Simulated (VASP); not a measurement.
# BN: STM pictures by Tersoff and Hamann

BN, sheet, 2 atoms in the cell. PBE, Tersoff-Hamann STM maps; PAW potentials N, B (PBE set).

## Input

INCAR.step1:
```
ALGO     = Normal         # electronic algorithm
EDIFF    = 1E-8           # SCF threshold, eV
ENCUT    = 750            # plane-wave cutoff, eV
GGA      = PE             # functional
ISMEAR   = 0              # smearing method
KPAR     = 2            
LASPH    = T              # aspherical terms in the spheres
LCHARG   = F              # write CHGCAR
LREAL    = F              # projectors in reciprocal space
LWAVE    = T              # write WAVECAR
NBANDS   = 17             # bands
NELM     = 120            # most SCF steps
PREC     = Accurate       # precision mode
SIGMA    = 0.02           # smearing width, eV
```

INCAR.step2, as INCAR.step1 but for:
```
- KPAR = 2
- LWAVE = T
+ EINT = -4.4231 -4.1221
+ ISTART = 1
+ LPARD = T
+ LWAVE = F
+ NBMOD = -2
```

INCAR.step3, as INCAR.step2 but for:
```
- EINT = -4.4231 -4.1221
+ EINT = 0.5605 0.8615
```

INCAR.step4 to INCAR.step5 change the same tag again: EINT = -4.7231 -4.1221, 0.5605 1.1615.

KPOINTS:
```
Automatic mesh
0
Gamma
  35 35 1
  0 0 0
```

POSCAR:
```
BN
1.0
    2.4982400000      0.0000000000      0.0000000000
   -1.2491200000     -2.1635393048      0.0000000000
    0.0000000000      0.0000000000    -16.0000000000
N B
1 1
Direct
    0.0000000000      0.0000000000      0.5000000000
    0.3333333334      0.6666666666      0.5000000000
```

Commands (each step's output is kept before the next begins):
```
cat potpaw_PBE.64/N/POTCAR potpaw_PBE.64/B/POTCAR > POTCAR
cp INCAR.step1 INCAR
mpirun -np 2 vasp_std > vasp.out
cp INCAR.step2 INCAR
mpirun -np 1 vasp_std > vasp.out
mv PARCHG PARCHG.filled_states
cp INCAR.step3 INCAR
mpirun -np 1 vasp_std > vasp.out
mv PARCHG PARCHG.empty_states
cp INCAR.step4 INCAR
mpirun -np 1 vasp_std > vasp.out
mv PARCHG PARCHG.filled_states_2
cp INCAR.step5 INCAR
mpirun -np 1 vasp_std > vasp.out
mv PARCHG PARCHG.empty_states_2
```

## Result

STM maps: mean density at the tip's height over the top atom, largest over smallest, height range of the constant-current surface, and where the map is brightest:

| Picture | Height (Å) | Mean (e/Å³) | Contrast | Corrugation (Å) | Brightest near |
|---|---|---|---|---|---|
| filled states, 0.3 eV under the valence top | 2 | 1.12e-04 | 42.67 | – | N at 0.0 Å |
| filled states, 0.3 eV under the valence top | 3 | 2.39e-06 | 20.25 | 0.89 | N at 0.1 Å |
| empty states, 0.3 eV over the conduction bottom | 2 | 3.32e-03 | 2.31 | 1.26 | B at 0.0 Å |
| empty states, 0.3 eV over the conduction bottom | 3 | 1.39e-03 | 1.09 | 0.10 | B at 0.0 Å |
| empty states, 0.3 eV over the conduction bottom | 4 | 5.57e-04 | 1.01 | 0.01 | B at 0.1 Å |
| filled states, 0.6 eV under the valence top | 2 | 2.29e-04 | 24.31 | 1.16 | N at 0.0 Å |
| filled states, 0.6 eV under the valence top | 3 | 5.20e-06 | 11.80 | 0.71 | N at 0.0 Å |
| empty states, 0.6 eV over the conduction bottom | 2 | 6.99e-03 | 2.00 | 1.24 | B at 0.0 Å |
| empty states, 0.6 eV over the conduction bottom | 3 | 3.18e-03 | 1.07 | 0.08 | B at 0.0 Å |
| empty states, 0.6 eV over the conduction bottom | 4 | 1.28e-03 | 1.01 | 0.01 | B at 0.1 Å |

Constant-height map, filled states, 0.3 eV under the valence top, 2 Å over the top atom, scaled to its maximum; rows along a, columns along b:

| 0 | 1 | 2 | 3 | 4 | 5 | 6 | 7 | 8 | 9 | 10 | 11 |
|---|---|---|---|---|---|---|---|---|---|---|---|
| 1.00 | 0.94 | 0.77 | 0.54 | 0.34 | 0.19 | 0.14 | 0.19 | 0.34 | 0.54 | 0.77 | 0.94 |
| 0.94 | 0.94 | 0.82 | 0.63 | 0.42 | 0.25 | 0.15 | 0.15 | 0.25 | 0.42 | 0.63 | 0.82 |
| 0.77 | 0.82 | 0.77 | 0.63 | 0.45 | 0.28 | 0.17 | 0.12 | 0.17 | 0.28 | 0.45 | 0.63 |
| 0.54 | 0.62 | 0.62 | 0.54 | 0.42 | 0.28 | 0.17 | 0.11 | 0.11 | 0.17 | 0.28 | 0.42 |
| 0.34 | 0.40 | 0.42 | 0.40 | 0.34 | 0.25 | 0.17 | 0.11 | 0.09 | 0.11 | 0.17 | 0.25 |
| 0.19 | 0.22 | 0.25 | 0.25 | 0.22 | 0.19 | 0.15 | 0.12 | 0.11 | 0.11 | 0.12 | 0.15 |
| 0.14 | 0.13 | 0.12 | 0.12 | 0.12 | 0.13 | 0.14 | 0.15 | 0.17 | 0.17 | 0.17 | 0.15 |
| 0.19 | 0.13 | 0.08 | 0.05 | 0.05 | 0.08 | 0.13 | 0.19 | 0.25 | 0.28 | 0.28 | 0.25 |
| 0.34 | 0.22 | 0.12 | 0.05 | 0.02 | 0.05 | 0.12 | 0.22 | 0.34 | 0.42 | 0.45 | 0.42 |
| 0.54 | 0.40 | 0.25 | 0.12 | 0.05 | 0.05 | 0.12 | 0.25 | 0.40 | 0.54 | 0.63 | 0.63 |
| 0.77 | 0.62 | 0.42 | 0.25 | 0.12 | 0.08 | 0.12 | 0.25 | 0.42 | 0.62 | 0.77 | 0.82 |
| 0.94 | 0.82 | 0.62 | 0.40 | 0.22 | 0.13 | 0.13 | 0.22 | 0.40 | 0.62 | 0.82 | 0.94 |

Limits: the tip is a point and the surface isn't relaxed.

VASP 6.6.1 took 109 s on 2 cores (AMD EPYC 9R45 (Zen 5)), a shared host.
